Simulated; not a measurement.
The system is ZnCdSe2.

```xyz
4
Lattice="4.1505 0.0000 0.0000 0.0000 4.1505 0.0000 0.0000 0.0000 5.9620" Properties=species:S:1:pos:R:3 pbc="T T T"
Cd    0.0000    0.0000    0.0000
Se    2.0752    0.0000    1.6331
Se    0.0000    2.0752    4.3289
Zn    2.0752    2.0752    2.9810
```

The cell comes from a database or a generator and needn't be the stable form of this composition.

Base run:

- Program: an electronic-structure code
- Functional: HSE06 form with a typed share of exact exchange
- Potentials or basis: built-in PAW
- Cutoff: 420 eV (not typed: the program's choice for these potentials)
- k mesh: 4 × 4 × 3
- Occupations: fermi-dirac, width 0.05 eV
- Spin: no spin polarisation

Its results: band gap on the k mesh 2.04 eV, direct; pressure 0.4 GPa; largest force 0.110 eV/Å.

Problem. After a change of settings the same cell gave: band gap on the k mesh 2.97 eV, direct; pressure -0.3 GPa; largest force 0.158 eV/Å. Which change was it?
A. share of exact exchange from 0.3 to 0.5
B. share of exact exchange from 0.3 to 0.25
C. share of exact exchange from 0.3 to 0.4

Solution. A.

Caveats: odd divisions of the mesh miss points on the zone boundary, where band edges often lie, so the gap on the mesh can be too wide; the PAW data sets come from PBE, with cores solved anew for the run's functional, which leaves a small shift of forces and pressure; the thresholds are loose for stress.

Cost: 4 timed runs behind this (inputs of 4 atoms) needed 62 to 86 s of wall time each, on 2 threads of Intel Xeon at 2.7 GHz. Launch command: `dft run input.yaml --threads 2 --pin off --max-ram 5632MiB --backend cpu --events-out ev --progress --plain --runs-dir out`. The hosts were shared, so the times are rough. The program was a development build.
